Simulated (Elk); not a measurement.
Structure from Materials Project entry mp-21253 (possibly hypothetical), not relaxed further.

A run on EuMg: DFT, AM05, all-electron APW+lo, Dirac cores, scalar-relativistic bands (Elk 11.2.3 with local patches). The input:

```
tasks
  0
  110
  115
  15
  195

xctype
  30

rgkmax
  8.0

gmaxvr
  16.0

lmaxapw
  10

lmaxo
  7

lmaxi
  3

nrmtscf
  2.0

nempty
  8

epspot
  1e-06

epsengy
  1e-05

maxscl
  120

hmaxvr
  6.0

lradstp
  4

swidth
  0.003

reducebf
  0.5

spinpol
  .true.

tforce
  .true.

sppath
  './'

avec
  7.63701209488 0.00000000000 0.00000000000
  0.00000000000 7.63701209488 0.00000000000
  0.00000000000 0.00000000000 7.63701209488

atoms
  2
  'Eu.in'
  1
  0.500000000000 0.500000000000 0.500000000000   0.000 0.000 -0.500
  'Mg.in'
  1
  0.000000000000 0.000000000000 0.000000000000   0.000 0.000 0.000

ngridk
  7 7 7
```

Sphere radii set in the species files: Mg 2.20, Eu 2.80 bohr.

Messages:

```
Error(init0): requested spin-polarised run with spin-unpolarised
 exchange-correlation functional
```

Task: Is the run sound, and if not, why?

Result: No result was made: Error(init0): requested spin-polarised run with spin-unpolarised exchange-correlation functional.

Time and hardware: the Elk run behind this (2 atoms in its input) lasted 0.02 s of wall time on one thread (processor not recorded). The command was `OMP_NUM_THREADS=1 elk`.
